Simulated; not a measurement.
A plane-wave DFT run (scalar-relativistic PAW potentials unless the input names others): input and command.

```yaml
crystal:
  lattice:
    - [0.0, 1.85918386, 1.85918386]
    - [1.85918386, 0.0, 1.85918386]
    - [1.85918386, 1.85918386, 0.0]
  atoms:
    - { symbol: Li, position: [0.0, 0.0, 0.0] }
    - { symbol: Li, position: [0.25, 0.25, 0.25] }
    - { symbol: In, position: [0.5, 0.5, 0.5] }
    - { symbol: In, position: [0.75, 0.75, 0.75] }
basis:
  ecutwfc: 420
kpoints:
  mp_grid: { grid: [12, 12, 12] }
hamiltonian:
  xc: pbesol
scf:
  occupations: { method: gaussian, width: 0.1 }
  max_iter: 75
output:
  forces: true
  eigenvalues: true
  stress: true
```

```bash
dft run input.yaml --threads 1 --pin off --max-ram 1331MiB --backend cpu --events-out ev --progress --plain --runs-dir out
```

Abridged log:
```
Basis set: ecut = 420 eV, 259 PW (Γ), exchange–correlation on 36×36×36 points (8 copies of the dense FFT grid, shifted against one another)
Bands: 20, of which v1, the nominal top of the filled ones, is band 16 counted from 1 (15 counted from 0)
Symmetry: 48 space group operations
k-points: 72 of 1728
SCF iter   1: F=—  HF=-11309.673108 eV  |F-HF|=—  |Δ(HF+E_count)|=         —  Δρ=4.66e-1  dr2=1.24e1  ethr=1.77e-3  ⟨swp⟩=31.6  Hψ=22386  notcnv=0  defer=1
SCF iter   2: F=—  HF=-11302.040054 eV  |F-HF|=—  |Δ(HF+E_count)|=    7.63e0  Δρ=2.20e-1  dr2=2.25e0  ethr=1.77e-3  ⟨swp⟩=9.6  Hψ=6626  notcnv=0  defer=17
SCF iter   3: F=—  HF=-11300.545182 eV  |F-HF|=—  |Δ(HF+E_count)|=    1.49e0  Δρ=1.72e-2  dr2=3.72e-2  ethr=1.77e-3  ⟨swp⟩=7.9  Hψ=5369  notcnv=0  defer=10
SCF iter   4: F=—  HF=-11300.526151 eV  |F-HF|=—  |Δ(HF+E_count)|=   1.90e-2  Δρ=3.98e-3  dr2=1.25e-3  ethr=1.16e-4  ⟨swp⟩=6.9  Hψ=6177  notcnv=0  defer=1
SCF iter   5: F=—  HF=-11300.526796 eV  |F-HF|=—  |Δ(HF+E_count)|=   6.45e-4  Δρ=3.05e-4  dr2=3.95e-6  ethr=3.90e-6  ⟨swp⟩=5.9  Hψ=5048  notcnv=0  defer=1
SCF iter   6: F=—  HF=-11300.526829 eV  |F-HF|=—  |Δ(HF+E_count)|=   3.26e-5  Δρ=4.68e-5  dr2=1.03e-7  ethr=3.13e-10  ⟨swp⟩=63.5  Hψ=43196  notcnv=0
SCF iter   7: F=-11300.526829 eV  HF=-11300.526829 eV  |F-HF|=5.04e-10  |Δ(HF+E_count)|=   9.60e-9  Δρ=4.07e-6  dr2=5.37e-10  ethr=3.13e-10  ⟨swp⟩=14.8  Hψ=12446  notcnv=0
SCF 1 converged in 7 iterations: F = -11300.526829 eV  dr2 = 5.37e-10
SCF converged after 7 iterations
Free energy (F): -11300.526829 eV
Harris-Foulkes:  -11300.526829 eV  (|F-HF|=5.04e-10)
Internal energy: -11300.526829 eV  (E = F + TS)
E sigma→0 (E₀):  -11300.526829 eV
Fermi energy:    62.305833 eV
--- Forces (eV/Å), atoms counted from 1 ---
  atom   1  Li     0.00000000     0.00000000     0.00000000
  atom   2  Li     0.00000000     0.00000000     0.00000000
  atom   3  In     0.00000000     0.00000000     0.00000000
  atom   4  In     0.00000000     0.00000000     0.00000000
--- Stress (GPa, compression-positive) ---
     3730.810118       0.000000       0.000000
        0.000000    3730.810118       0.000000
        0.000000       0.000000    3730.810118
  P = ⅓ Tr σ = 3730.8101 GPa (37308.101 kbar)
```

Task: The run was meant for a cell not far from equilibrium. What is wrong with this input?

Result: The fault is a lattice far too small (lattice vectors times 0.529). Setting it back cures it. The run converged all the same, with an energy at zero smearing 39.3 eV/atom above the reference's, pressure 3730.81 GPa, largest force 0.000 eV/Å, gap on the mesh 1.62 eV, so convergence alone doesn't show that an input is right. A reference run of the cell with lattice vectors 0.0000 3.5133 3.5133; 3.5133 0.0000 3.5133; 3.5133 3.5133 0.0000 Å and the atoms in their places converged with pressure -3.18 GPa, largest force 0.000 eV/Å, no gap on the mesh.

Run times: of two timed runs behind this (inputs of 4 atoms), the shorter needed 3.5 s of wall time and the longer 10 s, on one thread (processor not recorded). For example: PBEsol single point, 10 s. The program was a development build.
